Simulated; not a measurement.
HgTe: moving Te off its site

HgTe, P3_121, a = 4.655 Å, c = 10.423 Å (as given, not relaxed at this level: -0.2 GPa, forces to 0.03 eV/Å). This isn't the usual stable structure of the compound. The program: r2SCAN, PAW, 500 eV, Γ-centred 6×6×4 mesh on 6 atoms, Gaussian smearing 0.05 eV; no spin polarisation.

```yaml
crystal:
  lattice:
    - [4.65544, 0.00000, 0.00000]
    - [-2.32772, 4.03173, 0.00000]
    - [0.00000, 0.00000, 10.42319]
  atoms:
    - { symbol: Hg, position: [0.31614, 0.31614, 0.00000] }
    - { symbol: Hg, position: [0.00000, 0.68386, 0.66667] }
    - { symbol: Hg, position: [0.68386, 0.00000, 0.33333] }
    - { symbol: Te, position: [0.48557, 0.48557, 0.50000] }
    - { symbol: Te, position: [0.00000, 0.51443, 0.16667] }
    - { symbol: Te, position: [0.51443, 0.00000, 0.83333] }
```

Atom 4 (Te) moves by x along the unit vector (1.000, 0.000, 0.000), with its periodic images; all else is held. y is the free energy of the cell over the start, F the force along the path summed over the moved atoms.

```tsv
x (Å)	y (meV)	F (eV/Å)
-0.1000	?	?
-0.0750	10.92	0.27
-0.0500	5.20	0.19
-0.0250	1.52	0.10
0.0000	0.00	0.02
0.0250	0.75	-0.08
0.0500	3.90	-0.18
0.0750	9.56	-0.28
0.0875	13.38	-0.33
0.1000	17.88	-0.39
```

Question: Fit y = c1 x + c2 x² + c3 x³ to the energies of the other rows, give the force constant, and predict energy and force of the missing row.

Answer: Least squares on the rows shown. y = −16.314 x + 1820.7 x² + 1299.6 x³. The force constant is 2 c2 = 3.64 eV/Å² (for all images moving together, not for a lone atom). The force −dy/dx at the missing row is 0.34 eV/Å (computed 0.34). At x = -0.1000 the fit asked for gives 18.54 meV. The run gave 18.58 meV, so the fit is 0.04 meV too low, a small miss on the scale of the series.

Spin–orbit coupling is left out, which can shift energies with elements as heavy as these.

Cost: 10 of the runs behind this (r2SCAN single point; inputs of 6 atoms) took 24 to 70 s of wall time each (median 45 s), on 2 threads of virtual AMD Turin (Zen 5). Launch command: `dft run input.yaml --threads 2 --pin off --max-ram 5120MiB --backend cpu --events-out ev --progress --plain --runs-dir out`. The hosts were shared, and the program was a development build.
